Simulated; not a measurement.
Set up this calculation, as the native input.

| Item | Value |
| --- | --- |
| Task | single point |
| Functional | PBE |
| Potentials or basis | built-in PAW |
| Cutoff | 420 eV (not typed: the program's choice for these potentials) |
| k mesh | 8 × 8 × 8 |
| Occupations | gaussian, width 0.021 eV |
| Spin | no spin polarisation |

Crystal: TiPd.

```xyz
2
Lattice="3.1800 0.0000 0.0000 0.0000 3.1800 0.0000 0.0000 0.0000 3.1800" Properties=species:S:1:pos:R:3 pbc="T T T"
Pd    0.0000    0.0000    0.0000
Ti    1.5900    1.5900    1.5900
```

These files were run (other wordings do the same):

input.yaml

```yaml
crystal:
  lattice:
    - [3.18, 0.0, 0.0]
    - [0.0, 3.18, 0.0]
    - [0.0, 0.0, 3.18]
  atoms:
    - { symbol: Pd, position: [0.0, 0.0, 0.0] }
    - { symbol: Ti, position: [0.5, 0.5, 0.5] }
hamiltonian:
  xc: pbe
  pseudopotentials: { kind: paw }
kpoints:
  mp_grid: { grid: [8, 8, 8] }
scf:
  occupations: { method: gaussian, width: 0.021 }
output:
  forces: true
  stress: true
  eigenvalues: true
  write_density: true
  write_potential: true
  elf: true
  volumetric_format: npy
```

Potentials or basis: built-in PAW.

Launch:

```bash
$ dft run input.yaml --threads 2 --pin off --max-ram 5632MiB --backend cpu --events-out ev --progress --plain --runs-dir out
```

Results of the run:

```json
{"Pressure": "-0.4 GPa", "Band gap on the k mesh": "none (metal or under the smearing width)"}
```

Run time: 1.1 s on 2 threads of Arm Neoverse V1, with other jobs on the host, peak memory 0.3 GiB.
